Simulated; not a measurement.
Structure from Materials Project entry mp-11278 (possibly hypothetical), not relaxed further.

An input for Ta2Be: DFT, PBE, PAW with the program's default frozen-core files, scalar-relativistic.

Command: `dft run input.yaml --threads 2 --pin off --max-ram 6144MiB --backend cpu --events-out ev --progress --plain --runs-dir out` The run took 43 s on 2 threads of Arm Neoverse V1, on a shared host.

```yaml
crystal:
  lattice:
    - [-3.0094492606, 3.0094492606, 2.4511559022]
    - [3.0094492606, -3.0094492606, 2.4511559022]
    - [3.0094492606, 3.0094492606, -2.4511559022]
  atoms:
    - { symbol: Ta, position: [0.83979972, 0.66020028, 0.5] }
    - { symbol: Ta, position: [0.66020028, 0.16020028, 0.82040056] }
    - { symbol: Ta, position: [0.33979972, 0.83979972, 0.17959944] }
    - { symbol: Ta, position: [0.16020028, 0.33979972, 0.5] }
    - { symbol: Be, position: [0.25, 0.25, 0.0] }
    - { symbol: Be, position: [0.75, 0.75, 0.0] }
kpoints:
  mp_grid: { grid: [7, 7, 7] }
  band_path:
    path:
      - [0.0, 0.0, 0.0]
      - [0.0, 0.0, 0.5]
      - [-0.5, 0.5, 0.5]
      - [0.0, 0.0, 0.0]
      - [0.4158470792, 0.4158470792, -0.4158470792]
      - [-0.4158470792, 0.5841529208, 0.4158470792]
      - [-0.5, 0.5, 0.5]
      - [0.0, 0.0, 0.5]
      - [0.25, 0.25, 0.25]
    npoints: 14
scf:
  occupations: { method: fermi_dirac, width: 0.05 }
hamiltonian:
  xc: pbe
  pseudopotentials: { kind: paw }
output:
  forces: true
  stress: true
  eigenvalues: true
  efg: { contact_densities: true }
  populations: true
  bader: true
  dos: { projected: true, de: 0.2, e_range: [-14, 8] }
  write_density: true
  write_potential: true
  elf: true
  volumetric_format: npy
```

Set-up and iterations as logged by the program (the results part is left out, to be predicted):

```
Engine: dft
Pseudopotentials: kind: paw
Pseudopotential: Ta, paw, valence charge 13, recommended cutoff 420 eV (normal)
Pseudopotential: Be, paw, valence charge 2, recommended cutoff 420 eV (normal)
Functional definition: PBE
  parameter kappa = 0.804
  parameter beta = 0.06672455060314922
  exchange = pbe_x(kappa = kappa, mu = beta*pi^2/3)
  correlation = pbe_c(beta = beta)
Crystal: 6 atoms, lattice volume = 88.798 Å³
Basis set: ecut = 420 eV, 1721 PW (Γ), exchange–correlation on 72×72×72 points (8 copies of the dense FFT grid, shifted against one another)
Bands: 34, of which v1, the nominal top of the filled ones, is band 28 counted from 1 (27 counted from 0)
Symmetry: 16 space group operations
Space group: I4/mcm (ITA 140), of the structure as read, at distance tolerance 4.5e-5 Å
k-points: 40 of 343
Non-local potential: Ta, projectors of the file, l = 0: 3, l = 1: 2, l = 2: 2, l = 3: 1
Non-local potential: Be, projectors of the file, l = 0: 2, l = 1: 2, l = 2: 1
PAW form: soft (Blöchl's): semilocal exchange-correlation on the pseudo side does not see the compensation charge
PAW one-centre angular grid: Ta, 590 points (default); XC on 64 Gauss nodes
PAW one-centre angular grid: Be, 110 points (default); XC on 64 Gauss nodes
Initial density: superposition of atomic densities (neutral atoms: chi_scale 0, normalization atom), corrected by the library's trained network
Initial wavefunctions: pseudopotential atomic-orbital guess
Functional: x = pbe(κ = 0.804, μ = 0.2195149727645171), c = pbe(β = 0.06672455060314922)
SCF iter   1: F=—  HF=-39915.553504 eV  |F-HF|=—  |Δ(HF+E_count)|=         —  Δρ=5.48e-3  dr2=4.84e-2  ethr=1.77e-3  ⟨swp⟩=6.0  Hψ=5708  notcnv=0
SCF iter   2: F=—  HF=-39915.544817 eV  |F-HF|=—  |Δ(HF+E_count)|=   8.69e-3  Δρ=3.22e-3  dr2=1.77e-2  ethr=8.65e-5  ⟨swp⟩=1.3  Hψ=1698  notcnv=0  defer=1
SCF iter   3: F=—  HF=-39915.541057 eV  |F-HF|=—  |Δ(HF+E_count)|=   3.76e-3  Δρ=4.00e-4  dr2=1.35e-4  ethr=3.16e-5  ⟨swp⟩=2.0  Hψ=1849  notcnv=0  defer=1
SCF iter   4: F=—  HF=-39915.541024 eV  |F-HF|=—  |Δ(HF+E_count)|=   3.32e-5  Δρ=1.06e-4  dr2=2.08e-5  ethr=2.42e-7  ⟨swp⟩=2.8  Hψ=2487  notcnv=0  defer=1
SCF iter   5: F=—  HF=-39915.541032 eV  |F-HF|=—  |Δ(HF+E_count)|=   7.95e-6  Δρ=1.47e-5  dr2=1.45e-7  ethr=3.71e-8  ⟨swp⟩=2.0  Hψ=1836  notcnv=0  defer=1
SCF iter   6: F=-39915.541032 eV  HF=-39915.541032 eV  |F-HF|=2.63e-9  |Δ(HF+E_count)|=   4.13e-9  Δρ=2.59e-6  dr2=6.29e-9  ethr=1.79e-10  ⟨swp⟩=11.1  Hψ=9216  notcnv=0
```

(1) What pressure will this run report?

(2) How large will the largest force be?

(3) Is there a band gap?

Answers

(1) 1.26 GPa (positive in compression).

(2) 0.115 eV/Å.

(3) none: bands cross the Fermi level, a metal.
